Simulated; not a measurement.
**LaMnSbO (P4/nmm): equation of state**

The task here is to estimate one member of a computed series from the others.

Method: DFT PBE, scalar-relativistic, plane waves, PAW.

Spin polarisation is switched off on purpose; where the compound carries moments, volume, stiffness and gap are then not the real material's.

### The system as given

The structure is tetragonal, space group P4/nmm (No. 129). The conventional cell has a = 4.070 Å, b = 4.070 Å, c = 9.570 Å, α = 90.00°, β = 90.00°, γ = 90.00°. La (site symmetry 4mm) has 4 O at 2.38 Å as nearest neighbours. Mn (site symmetry -4m2) has 4 Sb at 2.56 Å and 4 Mn at 2.88 Å as nearest neighbours. Sb (site symmetry 4mm) is surrounded by 4 Mn at 2.56 Å. O (site symmetry -4m2) has 4 La at 2.38 Å as nearest neighbours.

As a file:

```cif
data_structure
_symmetry_space_group_name_H-M 'P4/nmm:1'
_symmetry_Int_Tables_number 129
_cell_length_a 4.0696
_cell_length_b 4.0696
_cell_length_c 9.5697
_cell_angle_alpha 90.000
_cell_angle_beta 90.000
_cell_angle_gamma 90.000
_cell_volume 158.49
loop_
_atom_site_label
_atom_site_type_symbol
_atom_site_symmetry_multiplicity
_atom_site_Wyckoff_symbol
_atom_site_fract_x
_atom_site_fract_y
_atom_site_fract_z
_atom_site_occupancy
La1 La 2 c 0.00000 0.50000 0.87137 1
Mn1 Mn 2 b 0.00000 0.00000 0.50000 1
Sb1 Sb 2 c 0.50000 0.00000 0.66303 1
O1 O 2 a 0.50000 0.50000 0.00000 1
```

This cell comes from an earlier session at PBE: 19.812 Å³/atom at 0.00 GPa, on a 8×8×4 mesh.

Volume factors to run: 0.980, 1.020, 0.960, 1.040.

The first run:

Contents of input.yaml:

```yaml
crystal:
  lattice:
    - [4.042328504, 0.0, 0.0]
    - [0.0, 4.042328504, 0.0]
    - [0.0, 0.0, 9.5054998482]
  atoms:
    - { symbol: La, position: [0.0, 0.5, 0.8713680753] }
    - { symbol: La, position: [0.5, 0.0, 0.1286319247] }
    - { symbol: Mn, position: [0.0, 0.0, 0.5] }
    - { symbol: Mn, position: [0.5, 0.5, 0.5] }
    - { symbol: Sb, position: [0.5, 0.0, 0.6630311036] }
    - { symbol: Sb, position: [0.0, 0.5, 0.3369688964] }
    - { symbol: O, position: [0.5, 0.5, 0.0] }
    - { symbol: O, position: [0.0, 0.0, 0.0] }
basis:
  ecutwfc: 420
  ecutrho_ratio: 4
kpoints:
  mp_grid: { grid: [8, 8, 4] }
hamiltonian:
  xc: pbe
scf:
  occupations: { method: gaussian, width: 0.05 }
output:
  forces: true
  stress: true
  eigenvalues: true
relax:
  f_tol: 0.01
  max_steps: 40
  cell: { stress_tol: 0.1, fix: [volume] }
```

Launch:

```
$ dft run input.yaml --threads 2 --pin off --max-ram 5120MiB --backend cpu --events-out ev --progress --plain --runs-dir out
```

Among the steps run: Volume × 0.980; Scaling the volume by 1.020; Volume × 0.960; At 1.040 of the relaxed volume.

One of the session's tables, all rows but one given; the rest of the session is left out.

It belongs to the step «Energy and pressure against volume». 

| volume (Å³/atom) | energy (meV/atom) | pressure (GPa) |
| --- | --- | --- |
| 19.019 | 8.39 | 3.52 |
| 19.415 | 2.00 | 1.65 |
| 19.812 | 0.00 | 0.00 |
| 20.208 | ? | ? |
| 20.604 | 7.25 | -2.83 |

Q: Estimate the row for volume (Å³/atom) = 20.208 from the others.

Worked estimate for «energy (meV/atom)». A straight line through the neighbours (19.812, 0.00) and (20.604, 7.25) gives 0.00 + (7.25 − 0.00) × (20.208 − 19.812) / (20.604 − 19.812) = 3.62; a parabola fitted to 3 rows on both sides gives 1.75.

As computed: energy (meV/atom): 1.88; pressure (GPa): -1.51. In «energy (meV/atom)» the line misses by +1.74 and the parabola by -0.13.

Cost: 5 of the runs behind this (inputs of 8 atoms) took 39 to 66 s of wall time each (median 47 s), on 2 threads of Intel Xeon 6975P-C (Granite Rapids). The hosts were shared, and the program was a development build.
